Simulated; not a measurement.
Runs of the program on EuCo2P2. Symmetry: I4/mmm, No. 139, tetragonal system. Conventional cell: a = 3.782 Å, b = 3.782 Å, c = 10.870 Å, α = 90.00°, β = 90.00°, γ = 90.00°. Eu (site symmetry 4/mmm) is surrounded by 8 P at 3.12 Å and 8 Co at 3.31 Å. Around Co (site symmetry -4m2) lie 4 P at 2.19 Å. P (site symmetry 4mm) has 4 Co at 2.19 Å as nearest neighbours. The cell is a database's computed one.

| spin | k mesh | gap on the mesh (eV) | pressure (GPa) | moment (μB) | largest force (eV/Å) |
| --- | --- | --- | --- | --- | --- |
| off | 10 × 10 × 10 | none | -9.2 | - | 0.79 |
| non-collinear, random start | 7 × 7 × 7 | none | -4.4 | 7.79 | 0.43 |
| collinear, ferromagnetic start | 10 × 10 × 10 | none | -4.4 | 7.77 | 0.42 |
| collinear, random start | 10 × 10 × 10 | none | -4.4 | 5.95 | (a) |
| collinear, ferrimagnetic start | 10 × 10 × 10 | none | -4.4 | 7.77 | 0.42 |
| collinear, antiferromagnetic start | 10 × 10 × 10 | none | -4.4 | 7.77 | 0.42 |

Alike in all rows: task single point; level PBEsol; potentials or basis built-in PAW; cell as given; cutoff (eV) 420; smearing fermi-dirac 0.05 eV.

Q: Estimate the missing entries.

A: (a) 0.41.

Caveats: without U or exact exchange the f levels are misplaced, which can close gaps and shift moments and volumes; the PAW data sets come from PBE, with cores solved anew for the run's functional, which leaves a small shift of forces and pressure; spin-orbit coupling is left out, which moves the levels of the heavy elements (some runs); the starting moments weren't kept (some runs).

A k mesh can miss the band edges, and the runs leave out spin-orbit coupling on Eu.

A gap of «none» marks a metal or a gap under the smearing width.

Cost: 6 timed runs behind this (PBEsol single point; inputs of 5 atoms) took 17 s to 5 min of wall time each (median 92 s), on 1 to 2 threads of Intel Xeon Platinum 8375C (Ice Lake) or Intel Xeon at 2.3 GHz. Launch command of the longest: `dft run input.yaml --threads 2 --pin off --max-ram 5632MiB --backend cpu --events-out ev --progress --plain --runs-dir out`. The hosts were shared, so the times are rough. The program was a development build.
